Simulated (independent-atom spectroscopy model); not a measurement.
Photoelectron survey of La₂AlNi₉

Material: La₂AlNi₉, density 8.082 g/cm³ (from a DFT-relaxed cell). Simulated without chemical shifts from Dirac-Slater cross sections, dipole angular factors and TPP-2M paths; analyser transmission is flat. The TPP-2M gap parameter is set to 0, which shortens the paths if the solid is an insulator. Listed are full shells bound by more than 14 eV, with kinetic energy above 150 eV and area above 1 % of the strongest (a doublet is listed only if both partners pass the cuts on binding and kinetic energy, and then whole if its stronger partner passes 1 %); Auger lines and the 2s levels of N, O and F are left out, and shallow levels are bands in real solids.

Conditions: photon energy 1486.7 eV, 54.7° between source and analyser.

Peaks as binding energy (eV) (assignment, relative intensity): 16.8 (La 5p3/2, 1.3), 19.3 (La 5p1/2, 0.67), 66.2 (Ni 3p3/2, 18.5), 68.0 (Ni 3p1/2, 9.6), 102.5 (La 4d5/2, 10.7), 105.3 (La 4d3/2, 7.4), 110.8 (Ni 3s, 11.1), 117.8 (Al 2s, 1.0), 196.0 (La 4p3/2, 7.6), 205.8 (La 4p1/2, 3.7), 274.7 (La 4s, 3.0), 836.0 (La 3d5/2, 43.9), 852.7 (Ni 2p3/2, 100.0), 853.0 (La 3d3/2, 29.8), 870.0 (Ni 2p1/2, 50.7), 1008.6 (Ni 2s, 30.4), 1128.0 (La 3p3/2, 13.3), 1209.0 (La 3p1/2, 5.2).

**Question.** How do the shares of the listed intensity compare with the atomic fractions?

**Answer.** Ni: 63.3 % of the intensity, 75.0 % of the atoms; La: 36.4 % of the intensity, 16.7 % of the atoms; Al: 0.3 % of the intensity, 8.3 % of the atoms. Subshell cross sections and mean free paths differ from peak to peak.
